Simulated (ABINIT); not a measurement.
Input of an ABINIT 10.8.3 (patched build) run:

run.abi

```
pp_dirpath "./"
pseudos "Cd.GGA_PBE-JTH.xml, Mg.GGA_PBE-JTH.xml"

acell 7.931663834 7.931663834 7.931663834
rprim
     0.0000000000     0.7071067812     0.7071067812
     0.7071067812     0.0000000000     0.7071067812
     0.7071067812     0.7071067812     0.0000000000
ntypat 2
znucl 48 12
natom 2
typat 1 2
xred
     0.0000000000     0.0000000000     0.0000000000
     0.5000000000     0.5000000000     0.5000000000

ecut 22.0
pawecutdg 44.0
pawxcdev 0

kptopt 1
ngkpt 8 8 8
nshiftk 1
shiftk 0.0 0.0 0.0

ixc 11

nband 15
occopt 3
tsmear 0.00183747

nstep 100
tolvrs 1.0e-9

iomode 3
prtwf 0
prtden 0
prteig 0
prtebands 0
enunit 1
```

Potentials or basis: JTH PAW PBE v2.0.

Run with:

```bash
$ abinit run.abi > log 2>&1
```

Problem. What does it give for the band gap on the k mesh?

Solution. None (metal or under the smearing width).

Problem. Estimate the pressure.

Solution. -0.3 GPa.

The PBE single point behind this (2 atoms in its input) took 34 s (wall time) on one thread of Arm Neoverse V2. The host was shared, so the time is rough.
